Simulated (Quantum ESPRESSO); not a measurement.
# TiSe2 (P-3m1) in Quantum ESPRESSO: settings compared, part 2 of 2

Quantum ESPRESSO 7.5. The steps go on from the part before.

## 3. Single point, LDA, 20.37 Å³/atom

The COD entry that gives the cell may itself be a prediction, so a difference from it is no test against experiment.

pw.in

```
&CONTROL
  calculation = 'scf'
  prefix = 'pwscf'
  outdir = './tmp'
  pseudo_dir = './pseudo'
  tprnfor = .true.
  tstress = .true.
  disk_io = 'nowf'
/
&SYSTEM
  ibrav = 0
  nat = 3
  ntyp = 2
  ecutwfc = 86
  nbnd = 31
  occupations = 'smearing'
  smearing = 'fd'
  degauss = 0.00367493
/
&ELECTRONS
  conv_thr = 6d-10
  electron_maxstep = 120
  mixing_beta = 0.5
/
ATOMIC_SPECIES
Se    78.9710 Se.upf
Ti    47.8670 Ti.upf
CELL_PARAMETERS angstrom
   3.4638164804    0.0000000000    0.0000000000
  -1.7319082402    2.9997530661    0.0000000000
   0.0000000000    0.0000000000    5.8814349967
ATOMIC_POSITIONS crystal
Se     0.6666666667    0.3333333333    0.7448000000
Se     0.3333333333    0.6666666667    0.2552000000
Ti     0.0000000000    0.0000000000    0.0000000000
K_POINTS automatic
9 9 5 0 0 0
```

Potentials or basis: PseudoDojo 0.4.1 SR LDA standard.

Command:

```sh
$ OMP_NUM_THREADS=1 pw.x -in pw.in > pw.out
```

pw.out:

```text
This program is part of the open-source Quantum ESPRESSO suite
     for quantum simulation of materials; please cite
[... 9 lines left out ...]
     --------------------
     sticks:   dense  smooth     PW     G-vecs:    dense   smooth      PW
     Sum        1027    1027    295                44459    44459    6929

     Using Slab Decomposition

     bravais-lattice index     =            0
     lattice parameter (alat)  =       6.5457  a.u.
     unit-cell volume          =     412.4015 (a.u.)^3
     number of atoms/cell      =            3
     number of atomic types    =            2
     number of electrons       =        44.00
     number of Kohn-Sham states=           31
     kinetic-energy cutoff     =      86.0000  Ry
     charge density cutoff     =     344.0000  Ry
     scf convergence threshold =      6.0E-10
[... 189 lines left out ...]
     5.0443   8.3135   8.3135  11.0397  11.2026  11.2026  11.3532  11.3532
    11.3678  14.3609  14.3609  16.4665  16.8880  20.3360  20.3360
[... 339 lines left out ...]
   -46.0819 -36.8135 -36.8125 -36.8123 -36.8113 -36.8001 -36.7998 -36.7995
   -36.7992 -36.7905 -36.7904 -22.7417 -22.6953 -22.6418  -1.7482  -1.6501
     5.8092   6.1527   7.4402   7.7331   8.5706   8.7269  11.6222  12.0654
    12.3806  13.8381  14.8298  17.1625  18.3897  19.3184  20.1019

     the Fermi energy is    10.7074 ev

!    total energy              =    -603.67214435 Ry
     estimated scf accuracy    <          3.1E-10 Ry
     smearing contrib. (-TS)   =      -0.00045752 Ry
     internal energy E=F+TS    =    -603.67168684 Ry

     The total energy is F=E-TS. E is the sum of the following terms:
     one-electron contribution =    -313.75517311 Ry
     hartree contribution      =     168.24282464 Ry
     xc contribution           =    -112.82134467 Ry
     ewald contribution        =    -345.33799369 Ry

     convergence has been achieved in   9 iterations

     Forces acting on atoms (cartesian axes, Ry/au):

     atom    1 type  1   force =     0.00000000    0.00000000   -0.01397165
     atom    2 type  1   force =     0.00000000   -0.00000000    0.01397165
     atom    3 type  2   force =     0.00000000    0.00000000    0.00000000

     Total force =     0.019759     Total SCF correction =     0.000100

     Computing stress (Cartesian axis) and pressure

          total   stress  (Ry/bohr**3)                   (kbar)     P=        4.95
   0.00000644  -0.00000000   0.00000000            0.95       -0.00        0.00
   0.00000000   0.00000644   0.00000000            0.00        0.95        0.00
  -0.00000000  -0.00000000   0.00008813           -0.00       -0.00       12.96

=------------------------------------------------------------------------------=
   JOB DONE.
=------------------------------------------------------------------------------=
```

It took 76 s on 1 thread of Intel Xeon Platinum 8488C (Sapphire Rapids), shared host; peak memory 0.2 GiB.

Results:

- Free energy: -8213.3779 eV
- Pressure: 0.5 GPa
- Largest force: 0.359 eV/Å
- Band gap on the k mesh: none (metal or under the smearing width)

## 4. Single point, LDA, 20.80 Å³/atom

pw.in: that of step 3 with these lines changed.

```diff
@@ -28,5 +28,5 @@
 CELL_PARAMETERS angstrom
-   3.4638164804    0.0000000000    0.0000000000
-  -1.7319082402    2.9997530661    0.0000000000
-   0.0000000000    0.0000000000    5.8814349967
+   3.4882103579    0.0000000000    0.0000000000
+  -1.7441051790    3.0208787837    0.0000000000
+   0.0000000000    0.0000000000    5.9228549177
 ATOMIC_POSITIONS crystal
```

Command:

```sh
$ OMP_NUM_THREADS=1 pw.x -in pw.in > pw.out
```

Run time: 73 s. Hardware: 1 thread of Intel Xeon Platinum 8488C (Sapphire Rapids), shared host; peak memory 0.21 GiB.

It converged, with:

- Free energy: -8213.3740 eV
- Pressure: -1.5 GPa
- Largest force: 0.130 eV/Å
- Band gap on the k mesh: none (metal or under the smearing width)

## 5. Single point, LDA, 21.24 Å³/atom

pw.in: that of step 4 with these lines changed.

```diff
@@ -28,5 +28,5 @@
 CELL_PARAMETERS angstrom
-   3.4882103579    0.0000000000    0.0000000000
-  -1.7441051790    3.0208787837    0.0000000000
-   0.0000000000    0.0000000000    5.9228549177
+   3.5122677413    0.0000000000    0.0000000000
+  -1.7561338707    3.0417130889    0.0000000000
+   0.0000000000    0.0000000000    5.9637034838
 ATOMIC_POSITIONS crystal
```

Command:

```sh
$ OMP_NUM_THREADS=1 pw.x -in pw.in > pw.out
```

Run time: 74 s. Hardware: 1 thread of Intel Xeon Platinum 8488C (Sapphire Rapids), shared host; peak memory 0.21 GiB.

Results (log left out):

```yaml
Free_energy: -8213.3551 eV
Pressure: -3.2 GPa
Largest_force: 0.083 eV/Å
Band_gap_on_the_k_mesh: none (metal or under the smearing width)
```

## 6. Single point, LDA, 21.67 Å³/atom

pw.in: that of step 5 with these lines changed.

```diff
@@ -28,5 +28,5 @@
 CELL_PARAMETERS angstrom
-   3.5122677413    0.0000000000    0.0000000000
-  -1.7561338707    3.0417130889    0.0000000000
-   0.0000000000    0.0000000000    5.9637034838
+   3.5360000000    0.0000000000    0.0000000000
+  -1.7680000000    3.0622658278    0.0000000000
+   0.0000000000    0.0000000000    6.0040000000
 ATOMIC_POSITIONS crystal
```

Potentials or basis: PseudoDojo 0.4.1 SR LDA standard.

Command:

```sh
$ OMP_NUM_THREADS=1 pw.x -in pw.in > pw.out
```

It took 70 s on 1 thread of Intel Xeon Platinum 8488C (Sapphire Rapids), shared host; peak memory 0.21 GiB.

The run converged. Its results:

- Free energy: -8213.3227 eV
- Pressure: -4.8 GPa
- Largest force: 0.281 eV/Å
- Band gap on the k mesh: none (metal or under the smearing width)

## 7. Single point, LDA, 22.10 Å³/atom

pw.in: that of step 6 with these lines changed.

```diff
@@ -28,5 +28,5 @@
 CELL_PARAMETERS angstrom
-   3.5360000000    0.0000000000    0.0000000000
-  -1.7680000000    3.0622658278    0.0000000000
-   0.0000000000    0.0000000000    6.0040000000
+   3.5594179010    0.0000000000    0.0000000000
+  -1.7797089505    3.0825463250    0.0000000000
+   0.0000000000    0.0000000000    6.0437627482
 ATOMIC_POSITIONS crystal
```

Command:

```sh
$ OMP_NUM_THREADS=1 pw.x -in pw.in > pw.out
```

It took 69 s on 1 thread of Intel Xeon Platinum 8488C (Sapphire Rapids), shared host; peak memory 0.22 GiB.

The run converged. Its results:

- Free energy: -8213.2782 eV
- Pressure: -6.2 GPa
- Largest force: 0.464 eV/Å
- Band gap on the k mesh: none (metal or under the smearing width)

## 8. Single point, LDA, 22.54 Å³/atom

pw.in: that of step 7 with these lines changed.

```diff
@@ -28,5 +28,5 @@
 CELL_PARAMETERS angstrom
-   3.5594179010    0.0000000000    0.0000000000
-  -1.7797089505    3.0825463250    0.0000000000
-   0.0000000000    0.0000000000    6.0437627482
+   3.5825316519    0.0000000000    0.0000000000
+  -1.7912658260    3.1025634204    0.0000000000
+   0.0000000000    0.0000000000    6.0830090605
 ATOMIC_POSITIONS crystal
```

Command:

```sh
$ OMP_NUM_THREADS=1 pw.x -in pw.in > pw.out
```

Wall time 74 s (1 thread of Intel Xeon Platinum 8488C (Sapphire Rapids), shared host); peak memory 0.22 GiB.

The run converged. Its results:

```
Free energy            : -8213.2229 eV
Pressure               : -7.5 GPa
Largest force          : 0.635 eV/Å
Band gap on the k mesh : none (metal or under the smearing width)
```

## 9. Single point, LDA, 22.97 Å³/atom

pw.in: that of step 8 with these lines changed.

```diff
@@ -28,5 +28,5 @@
 CELL_PARAMETERS angstrom
-   3.5825316519    0.0000000000    0.0000000000
-  -1.7912658260    3.1025634204    0.0000000000
-   0.0000000000    0.0000000000    6.0830090605
+   3.6053509401    0.0000000000    0.0000000000
+  -1.8026754700    3.1223255037    0.0000000000
+   0.0000000000    0.0000000000    6.1217553858
 ATOMIC_POSITIONS crystal
```

Potentials or basis: PseudoDojo 0.4.1 SR LDA standard.

Command:

```sh
$ OMP_NUM_THREADS=1 pw.x -in pw.in > pw.out
```

Run time: 99 s. Hardware: 1 thread of Intel Xeon Platinum 8488C (Sapphire Rapids), shared host; peak memory 0.23 GiB.

The run converged. Its results:

* Free energy: -8213.1579 eV
* Pressure: -8.6 GPa
* Largest force: 0.794 eV/Å
* Band gap on the k mesh: none (metal or under the smearing width)

## 10. Equation of state, LDA

Potentials or basis: PseudoDojo 0.4.1 SR LDA standard.

No new run: the results of the series are fitted here.

Results:

| Item | Value |
| --- | --- |
| Equilibrium volume | 20.48 Å³/atom |
| Bulk modulus at fixed shape and positions | 95 GPa |
| Pressure derivative of the bulk modulus | 4.2 |

Energy against volume, from the lowest point:
| volume (Å³/atom) | energy (meV/atom) |
| --- | --- |
| 20.371 | 0.00 |
| 20.804 | 1.30 |
| 21.237 | 7.61 |
| 21.671 | 18.40 |
| 22.104 | 33.23 |
| 22.538 | 51.67 |
| 22.971 | 73.35 |

Caveat: the cell was scaled at fixed shape and fractional positions, which overstates the stiffness of a crystal with free parameters, most of all of layers and chains.
